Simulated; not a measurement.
## MgSc: how the free axis answers a strain

MgSc, Pm-3m, a = 3.563 Å. The structure is a Materials Project entry; whether it is the stable form wasn't checked. The program: PBEsol, PAW, 420 eV, Γ-centred 12×12×12 mesh on 2 atoms, Gaussian smearing 0.10 eV; no spin polarisation. Series: uniaxial strain along c, with a, b and atoms relaxed; x is the strain in per cent. y is the change of a in per cent of 3.563 Å.

```tsv
x (%)	y (%)
-3.0	1.19
-2.0	?
-1.0	0.40
0.0	0.00
1.0	-0.41
2.0	-0.82
3.0	-1.22
```

Problem. Fit y = c1 x + c2 x² to the other rows, say what c1 measures, and predict the missing y.

Solution. Least squares on the rows shown. y = −0.4027 x − 0.001880 x². So −c1 = 0.403 is Poisson's ratio for this pair of axes. At x = -2.0 the fit asked for gives 0.80 %. The run gave 0.79 %, so the fit is 0.01 % too high, a small miss on the scale of the series.

Wall-clock times with 2 atoms in the input, where recorded: PBEsol single point, 4.1 s; PBEsol cell relaxation (6 runs), 19 to 21 s each. They ran on one thread (processor not recorded). The times give a sense of scale, and aren't a controlled comparison. The program was a development build.
